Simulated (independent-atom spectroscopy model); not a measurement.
Photoelectron survey of LiScW₂O₈

Material: LiScW₂O₈, density 6.391 g/cm³ (from a DFT-relaxed cell). Simulated without chemical shifts from Dirac-Slater cross sections, dipole angular factors and TPP-2M paths; analyser transmission is flat. The TPP-2M gap parameter is set to 0, which shortens the paths if the solid is an insulator. At this photon energy non-dipole terms are ignored and TPP-2M is extrapolated. Listed are full shells bound by more than 14 eV, with kinetic energy above 150 eV and area above 1 % of the strongest (a doublet is listed only if both partners pass the cuts on binding and kinetic energy, and then whole if its stronger partner passes 1 %); Auger lines and the 2s levels of N, O and F are left out, and shallow levels are bands in real solids.

Conditions: photon energy 5414.7 eV, 54.7° between source and analyser.

Peaks as binding energy (eV) (assignment, relative intensity): 31.4 (W 4f7/2, 2.9), 33.6 (W 4f5/2, 2.4), 36.8 (W 5p3/2, 4.3), 45.3 (W 5p1/2, 2.4), 75.6 (W 5s, 2.5), 243.5 (W 4d5/2, 23.7), 255.9 (W 4d3/2, 17.6), 398.7 (Sc 2p3/2, 1.9), 403.6 (Sc 2p1/2, 1.0), 423.6 (W 4p3/2, 27.4), 490.4 (W 4p1/2, 14.8), 498.0 (Sc 2s, 4.7), 532.0 (O 1s, 15.2), 594.1 (W 4s, 12.2), 1809.0 (W 3d5/2, 100.0), 1872.0 (W 3d3/2, 72.6), 2281.0 (W 3p3/2, 82.7), 2575.0 (W 3p1/2, 39.6), 2820.0 (W 3s, 26.5), 4492.0 (Sc 1s, 18.8).

Task: How do the shares of the listed intensity compare with the atomic fractions?

Result: W: 91.2 % of the intensity, 16.7 % of the atoms; Sc: 5.6 % of the intensity, 8.3 % of the atoms; O: 3.2 % of the intensity, 66.7 % of the atoms. Subshell cross sections and mean free paths differ from peak to peak. No peak is listed for Li (not excited, outside the range or under the cut).
